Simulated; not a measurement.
**Run times of several calculations on PH₃O₄**

Cell: 32 atoms, space group P2_1/c, a = 5.757 Å, b = 4.831 Å, c = 11.574 Å, α = 90.00°, β = 95.27°, γ = 90.00°.

All runs are DFT with the program on 1 thread of Arm Neoverse V2 (aarch64; 8 cores open to the job, memory cap 3.0 GiB, no GPU), a shared host.

Question: Rank the runs by wall time, shortest first.
A. relaxation of the ions, PBE, 420 eV, 4×4×2 k-points, smearing 0.02 eV
B. single point at relaxed positions, r2SCAN, 500 eV, 4×4×2 k-points, smearing 0.02 eV
C. single point, PBE, 420 eV, 4×4×2 k-points, smearing 0.02 eV

Answer: C (46 s, 0.76 GiB), B (99 s, 1.4 GiB), A (2.8 min, 0.8 GiB).
